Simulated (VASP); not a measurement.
A calculation with VASP 6.6.1 of SnS2 (native input, structure from a POSCAR):

The input INCAR:

```
SYSTEM = SnS2
ALGO = Normal
EDIFF = 1E-7
ENCUT = 520
GGA = PE
ISIF = 2
ISMEAR = 0
LASPH = .TRUE.
LCHARG = .FALSE.
LREAL = .FALSE.
LWAVE = .FALSE.
NELM = 60
PREC = Accurate
SIGMA = 0.05
```

File KPOINTS:

```
k-points
0
G
  8 8 3
  0 0 0
```

File POSCAR:

```
SnS2
3.6758
    1.000012753822      0.000000000000      0.000000000000
   -0.500006376898      0.866036448909      0.000000000000
    0.000000000000      0.000000000000      3.356806306110
Sn S
2 4
Direct
    0.6666666667      0.3333333333      0.1250100700
    0.3333333333      0.6666666667      0.6250100700
    0.0000000000      0.0000000000      0.5065878100
    0.0000000000      0.0000000000      0.0065878100
    0.3333333333      0.6666666667      0.2434041200
    0.6666666667      0.3333333333      0.7434041200
```

Potentials or basis: VASP PAW PBE potentials, release 64 (Sn_d, S).

Command:

```console
$ cat potpaw_PBE.64/Sn_d/POTCAR potpaw_PBE.64/S/POTCAR > POTCAR
$ mpirun -np 1 vasp_std > vasp.out
```

Measurements of this composition are mostly on another form, of space group No. 164.

Q: Write the same calculation in another form: ASE script, Cartesian positions.

A: As run:

File run.py:

```python
from ase.calculators.vasp import Vasp
from ase.dft.bandgap import bandgap
from ase.io import read

atoms = read('SnS2.xyz')
calc = Vasp(
    directory='calc',
    xc='pbe',
    pp='PBE',
    setups='materialsproject',
    prec='Accurate',
    encut=520,
    ediff=1e-06,
    ismear=0,
    sigma=0.05,
    lreal=False,
    lasph=True,
    nelm=60,
    algo='Normal',
    isif=2,
    lwave=False,
    lcharg=True,
    lelf=True,
    lvhar=True,
    kpts=[8, 8, 3],
    gamma=True,
)
atoms.calc = calc

print('energy (eV):', atoms.get_potential_energy())
print('free energy (eV):', atoms.get_potential_energy(force_consistent=True))
print('forces (eV/A):')
print(atoms.get_forces())
print('stress (eV/A^3, Voigt):', atoms.get_stress())
print('Fermi level (eV):', calc.get_fermi_level())
gap, top, bottom = bandgap(calc)
print('band gap (eV):', gap, 'from (spin, k, band)', top, 'to', bottom)
```

The input SnS2.xyz:

```xyz
6
Lattice="3.6758468805 0.0000000000 0.0000000000 -1.8379234402 3.1833767789 0.0000000000 0.0000000000 0.0000000000 12.3389486200" Properties=species:S:1:pos:R:3 pbc="T T T"
Sn     1.8379234405      1.0611255929      1.5424928307
Sn    -0.0000000002      2.1222511860      7.7119671407
S      0.0000000000      0.0000000000      6.2507609591
S      0.0000000000      0.0000000000      0.0812866491
S     -0.0000000002      2.1222511860      3.0033509306
S      1.8379234405      1.0611255929      9.1728252406
```

Potentials or basis: VASP PAW PBE potentials, release 64 (Sn_d, S).

Launch:

```console
$ python run.py
```

Both were run:

|  | native input, structure from a POSCAR | ASE script, Cartesian positions |
| --- | --- | --- |
| Pressure | 2.1 GPa | 2.1 GPa |
| Largest force | 0.226 eV/Å | 0.226 eV/Å |
| Band gap on the k mesh | 1.42 eV, indirect (least direct gap 1.63 eV) | 1.42 eV, indirect (least direct gap 1.63 eV) |

Keys that steer only the numerical path or the files written may differ.

Caveat: spin-orbit coupling is left out, which moves the levels of the heavy elements; an odd mesh through Γ misses points on the zone boundary, where band edges often lie; this functional lacks dispersion, which binds the layers, so the pressure and a relaxed spacing across them are unreliable.

Run times: of two timed runs behind this (PBE single point; inputs of 6 atoms), the shorter took 62 s of wall time and the longer 73 s, on one MPI rank of Intel Xeon Platinum 8375C (Ice Lake). The hosts were shared, so the times are rough.
